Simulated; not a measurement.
## Infrared modes and screening in NaMgF3 (Pm-3m)

Perturbation theory with PBEsol on the PBEsol cell, ground state and force constants on a 6×6×6 mesh. The values are computed, spin-unpolarised, and not measurements.

The symmetry is Pm-3m (No. 221, cubic); conventional cell a = 3.907 Å, 11.93 Å³ an atom. Na is surrounded by 12 F at 2.76 Å; Mg is surrounded by 6 F at 1.95 Å; F is surrounded by 2 Mg at 1.95 Å and 4 Na at 2.76 Å.

```yaml
crystal:
  lattice:
    - [3.90740, 0.00000, 0.00000]
    - [0.00000, 3.90740, 0.00000]
    - [0.00000, 0.00000, 3.90740]
  atoms:
    - { symbol: Na, position: [0.00000, 0.00000, 0.00000] }
    - { symbol: Mg, position: [0.50000, 0.50000, 0.50000] }
    - { symbol: F, position: [0.50000, 0.50000, 0.00000] }
    - { symbol: F, position: [0.50000, 0.00000, 0.50000] }
    - { symbol: F, position: [0.00000, 0.50000, 0.50000] }
```

Optical modes without the longitudinal term (negative means imaginary):

| ω (cm⁻¹) | degeneracy | IR intensity, summed over the level ((D/Å)²/amu) |
| --- | --- | --- |
| -50 | 3 | 8.39 |
| 130 | 3 | 0.00 |
| 284 | 3 | 5.26 |
| 539 | 3 | 12.46 |

One optical level at Γ is imaginary (50i cm⁻¹, printed negative): the cell isn't a minimum and would distort. Of the real levels 2 are infrared active, the strongest at 539 cm⁻¹.

ε∞: 1.96 in all directions. Born charges, averaged over directions: Na +1.14, Mg +1.92, F -1.02 e.

For comparison, on the r2SCAN cell the mean ε∞ is 1.87 with r2SCAN (ground state on 6×6×6; least gap 7.07 eV), 1.94 with PBE (ground state on 6×6×6; least gap 6.17 eV).

Cost: 8 timed runs behind this took 1.9 to 31 s of wall time each (median 6.1 s), on 2 threads of AMD EPYC 7R13 (Zen 3). Among them: PBE band structure (5 atoms), 1.9 s; r2SCAN single point (5 atoms), 2.6 s; PBE relaxation (5 atoms), 3.3 s; PBEsol relaxation (5 atoms), 5.7 s; r2SCAN relaxation (5 atoms), 8.9 s; PBEsol phonon run, 31 s. The times give a sense of scale, and aren't a controlled comparison. The hosts were shared with other jobs. The program was a development build.
